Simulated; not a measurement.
## Yb on a Pb site in TePb: two starts of the same cell

Level of theory: PBE+U (Yb 6 eV), one run with spin polarisation and one without, scalar-relativistic; plane waves to 420 eV (PAW set soft_2), k-mesh 2×2×2 shifted by half a step.

The host crystal:

```
Te Pb
1.0
     0.00000    3.28478    3.28478
     3.28478    0.00000    3.28478
     3.28478    3.28478    0.00000
Te Pb
1 1
Cartesian
  0.0000 0.0000 0.0000
  3.2848 3.2848 3.2848
```

The dopant sits at (0.500, 0.500, 0.500) in fractions of that cell, in a supercell of 32 atoms (matrix rows [[-1,-1,3],[-1,-1,-1],[3,-1,-1]]). The two runs start Yb with different moments and its neighbours at different distances; then the atoms relax.

| start | starting moment on Yb (μB) | final moment along the start's (μB) | moment of the cell (μB) | 4f electrons (Löwdin, with covalent weight) | nearest neighbours (Å) | gap on the mesh (eV) | carrier in a band of the host |
| --- | --- | --- | --- | --- | --- | --- | --- |
| first (3.28 Å to the neighbours) | 0 | 0.00 | 0.00 | – | 6 Te at 3.25 | 1.58 | no |
| second (3.15 Å to the neighbours) | 1 | 0.00 | 0.00 | 14.0 | 6 Te at 3.25 | 1.58 | no |

Q: Which start ends lower?

A: Neither: both end within 0.01 eV, with a moment that matches Yb2+ (4f14).

Caveats: a moment set at the start was lost; open f or d shells may hold a state above the lowest; the supercell is small; the atoms kept the symmetry of the start, so a distorted state could lie lower.

Time and hardware: 6 of the runs behind this took 1.1 s to 1.7 min of wall time each (median 16 s), on 8 threads of Arm Neoverse V1. Of these: PBE cell relaxation (2 atoms), 1.4 s; PBE single point (32 atoms), 12 s; PBE phonon run, 21 s; PBE+U relaxation (2 runs, 32 atoms), 43 s to 1.7 min each. This isn't a like-for-like benchmark. The machines were shared, and the program was a development build.
